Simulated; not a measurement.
Crystal: MnGaGe.

```xyz
6
Lattice="3.9460 0.0000 0.0000 0.0000 3.9460 0.0000 0.0000 0.0000 5.9109" Properties=species:S:1:pos:R:3 pbc="T T T"
Ge    1.9730    0.0000    4.2502
Ge    0.0000    1.9730    1.6606
Ga    1.9730    0.0000    1.7510
Ga    0.0000    1.9730    4.1599
Mn    1.9730    1.9730    0.0000
Mn    0.0000    0.0000    0.0000
```

The cell is a database's computed one.

Base run:

- Program: an electronic-structure code
- Functional: PBEsol
- Potentials or basis: built-in PAW
- Cutoff: 420 eV (not typed: the program's choice for these potentials)
- k mesh: 6 × 6 × 4
- Occupations: fermi-dirac, width 0.05 eV
- Spin: collinear spin, ferromagnetic start
- Starting moments: [0.0, 0.0, 0.0, 0.0, 1.0, 1.0] μB
- Fixed moment: 2 μB

Its results: pressure -9.8 GPa; site moments Ge -0.06; Ga -0.04; Mn +1.16 μB; largest force 1.200 eV/Å.

The run is repeated on the same cell with these changes: fixed moment from 2 μB to 16 μB; moments at the start from [0.0, 0.0, 0.0, 0.0, 1.0, 1.0] to [0.0, 0.0, 0.0, 0.0, 8.0, 8.0]. What comes out?

Pressure 48.9 GPa; site moments Ge +0.71; Ga +0.57; Mn +4.60 μB; largest force 2.407 eV/Å.

Caveats: the total moment is fixed, so each spin has its own Fermi level; the PAW data sets come from PBE, with cores solved anew for the run's functional, which leaves a small shift of forces and pressure; forces of over 1 eV/Å show positions far from the minimum, so gaps and moduli don't describe the material at rest; the thresholds are loose for stress; the pressure on the cell as given is tens of GPa (some runs).

Of two timed runs behind this (PBEsol single point; inputs of 6 atoms), the shorter took 10 s of wall time and the longer 15 s, on 2 threads of Arm Neoverse V2. Launch command: `dft run input.yaml --threads 2 --pin off --max-ram 5632MiB --backend cpu --events-out ev --progress --plain --runs-dir out`. The hosts were shared, so the times are rough. The program was a development build.
